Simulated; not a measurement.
TiSi:

```
CELL_PARAMETERS angstrom
1.81618 -2.11762 0.00000
1.81618 2.11762 0.00000
0.00000 0.00000 3.80393
ATOMIC_POSITIONS crystal
Ti 0.50000 0.50000 0.00000
Si 0.00000 0.00000 0.50000
```

The cell comes from a database or a generator and needn't be the stable form of this composition.

Base run:

```yaml
Program: an electronic-structure code
Functional: PBEsol
Potentials_or_basis: all-electron LAPW, scalar-relativistic
Cutoff: 239 eV
Density_cutoff: 957 eV
Basis_error_allowed: 0.001 eV/atom
k_mesh: 10 × 10 × 7
Occupations: fermi-dirac, width 0.05 eV
Spin: no spin polarisation
```

Its results: pressure -4.3 GPa.

Q: The run is repeated on the same cell with these changes: functional from PBEsol to r2SCAN. What comes out?

A: Pressure -1.9 GPa.

Not every run made on this cell is shown here.

Run times: of two timed runs behind this (inputs of 2 atoms), the shorter took 14 s of wall time and the longer 17 s, on one thread of Arm Neoverse V2 or Intel Xeon Platinum 8488C (Sapphire Rapids). The hosts were shared, and the program was a development build.
